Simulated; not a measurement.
Debugging a single point of LuAs, space group Fm-3m (unnamed code's Python interface).

The script, `luas_scf.py`:
```python
# -*- coding: utf-8 -*-
import logging
import sys

import dft as az
import numpy as np
from pymatgen.core import Structure

logging.basicConfig(stream=sys.stdout, format="%(levelname)s:%(name)s:%(message)s")
log = logging.getLogger("calc")
log.setLevel(logging.INFO)

lattice = az.Lattice.of(
    (0.0, 5.363329, 5.363329),
    (5.363329, 0.0, 5.363329),
    (5.363329, 5.363329, 0.0),
)
sites = [
    ("Lu", (0.5, 0.5, 0.5)),
    ("As", (0.0, 0.0, 0.0)),
]
cell = az.Crystal(lattice=lattice)
for symbol, position in sites:
    cell = cell.atom(symbol, position)

calculation = cell.calculation()
calculation = calculation.functional("PBEsol")
calculation = calculation.occupations("Methfessel-Paxton", width=0.15)
calculation = calculation.basis(450)
calculation = calculation.kpoints(4, center="gamma")
calculation = calculation.scf(max_iterations=60)
calculation = calculation.stress()
history = []
done = calculation.session().plan().execute(on_event=lambda event: history.append(event["data"]["dr2_ev"]) if event["event"] == "scf_iter" else None)
rep = done.report
print("density residual by iteration (eV):", " ".join(f"{value:.1e}" for value in history[:40]))

for key in ("converged", "n_iterations", "n_electrons", "n_kpoints", "n_pw", "n_symmetry_ops", "free_energy_ev", "fermi_energy_ev"):
    log.info(f"{key:18s} {rep[key]}")

final = Structure(done.lattice.cell_ang, [s.symbol for s in done.lattice.sites], [s.position_frac for s in done.lattice.sites])
distances = np.array([n.nn_distance for shell in final.get_all_neighbors(6.0) for n in shell])
values, counts = np.unique(distances.round(2), return_counts=True)
log.info("distance (A)  neighbours per atom")
for value, count in list(zip(values, counts))[:14]:
    log.info(f"{value:10.2f} {count / len(final):10.2f}")

sigma = rep["stress_gpa"]
voigt = [sigma[0][0], sigma[1][1], sigma[2][2], sigma[1][2], sigma[0][2], sigma[0][1]]
print("stress xx yy zz yz xz xy (GPa, compression positive):", " ".join(f"{s:.3f}" for s in voigt))
print("P =", round(10 * float(np.mean(voigt[:3])), 2), "kbar")
```

```console
$ python luas_scf.py
density residual by iteration (eV): 7.2e+00 1.9e-01 2.6e-01 1.0e-01 5.0e-03 8.7e-03 9.5e-04 1.2e-04 2.0e-05 2.2e-07 2.9e-09
INFO:calc:converged          True
INFO:calc:n_iterations       11
INFO:calc:n_electrons        40.0
INFO:calc:n_kpoints          8
INFO:calc:n_pw               6735
INFO:calc:n_symmetry_ops     48
INFO:calc:free_energy_ev     -19416.588079074616
INFO:calc:fermi_energy_ev    -1.1666208843610393
INFO:calc:distance (A)  neighbours per atom
INFO:calc:      5.36       6.00
stress xx yy zz yz xz xy (GPa, compression positive): -1.166 -1.166 -1.166 0.000 0.000 -0.000
P = -11.66 kbar
```

No error stopped it. What is wrong with the input all the same?

The fault: lengths in bohr are read as angstrom. The change:

```diff
--- before
+++ after
@@ -13,5 +13,5 @@
 lattice = az.Lattice.of(
-    (0.0, 5.363329, 5.363329),
-    (5.363329, 0.0, 5.363329),
-    (5.363329, 5.363329, 0.0),
+    (0.0, 2.838191, 2.838191),
+    (2.838191, 0.0, 2.838191),
+    (2.838191, 2.838191, 0.0),
 )
@@ -29,3 +29,3 @@
 calculation = calculation.basis(450)
-calculation = calculation.kpoints(4, center="gamma")
+calculation = calculation.kpoints(7, center="gamma")
 calculation = calculation.scf(max_iterations=60)
```

With that change:

Running `python luas_scf.py` prints:
```text
density residual by iteration (eV): 9.5e-04 1.2e-04 5.2e-05 1.4e-05 3.7e-07 9.9e-09
INFO:calc:converged          True
INFO:calc:n_iterations       6
INFO:calc:n_electrons        40.0
INFO:calc:n_kpoints          20
INFO:calc:n_pw               965
INFO:calc:n_symmetry_ops     48
INFO:calc:free_energy_ev     -19427.426491970517
INFO:calc:fermi_energy_ev    13.199372582645315
INFO:calc:distance (A)  neighbours per atom
INFO:calc:      2.84       6.00
INFO:calc:      4.01      12.00
INFO:calc:      4.92       8.00
INFO:calc:      5.68       6.00
stress xx yy zz yz xz xy (GPa, compression positive): -2.747 -2.747 -2.747 0.000 -0.000 -0.000
P = -27.47 kbar
```

Caveats:
- Absolute energies stand on the zero of these potentials, so only differences at equal settings mean something.
- The mesh is modest for a metal, so energies can be off by several to tens of meV an atom and pressures by half a GPa or more; differences at equal mesh fare better.
- The zero of the levels is a convention of the potentials, so an absolute Fermi energy is no work function.
- The structure comes from a database of computed cells and needn't be a stable or known phase.
- The whole script took 3.1 s on 1 thread of Intel(R) Xeon(R) Platinum 8375C CPU @ 2.90GHz (Ice Lake), with other jobs on the host, peak memory 0.43 GiB.

(A comment or docstring line of the script was reworded after the run, the code is as it ran; lines on the test bed's own set-up are left out of the output.)
